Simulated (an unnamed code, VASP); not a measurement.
## CuO in VASP and in the unnamed code

```
CELL_PARAMETERS angstrom
2.33660 -1.73850 0.00000
2.33660 1.73850 0.00000
-0.76216 0.00000 5.06194
ATOMIC_POSITIONS crystal
Cu 0.00000 0.50000 0.00000
Cu 0.50000 0.00000 0.50000
O 0.54830 0.45170 0.25000
O 0.45170 0.54830 0.75000
```

Alike in both runs: task single point; functional r2SCAN; k mesh 7 × 7 × 4; occupations fermi-dirac, width 0.05 eV; no spin polarisation.

|  | VASP | unnamed code |
| --- | --- | --- |
| version | VASP 6.6.1 | unnamed code |
| potentials or method | VASP PAW PBE potentials, release 64 (Cu, O) | PAW, plane waves, scalar-relativistic |
| plane-wave cutoff (eV) | 520 | 500 |
| valence electrons in the cell | 34 | 50 |

The unnamed code gave:

| Item | Value |
| --- | --- |
| pressure (GPa) | 0.3 |
| largest component of the traceless stress (GPa) | 2.62 |
| rms of the force components (eV/Å) | 0.057 |

Problem. Estimate VASP's values.

Solution. Pressure (GPa): 1.3; largest component of the traceless stress (GPa): 2.76; rms of the force components (eV/Å): 0.078.

Atom by atom the forces differ by 0.021 eV/Å (rms over components). With one functional, cell and mesh, what is left measures potentials, basis and numerics. The two sets of potentials don't hold the same shells in valence.

Caveats: the PAW data sets were made with another functional, which shifts forces and pressure a little (VASP); the run has no spin polarisation.

Run times:

- unnamed code: 7.4 s of wall time on 2 threads of an Arm Neoverse V1, started by `dft run input.yaml --threads 2 --pin off --max-ram 5120MiB --backend cpu --events-out ev --progress --plain --runs-dir out`.

Each run was timed once on a host shared with other jobs, which can slow it. A time includes anything else that the run computed. The unnamed code was a development build.
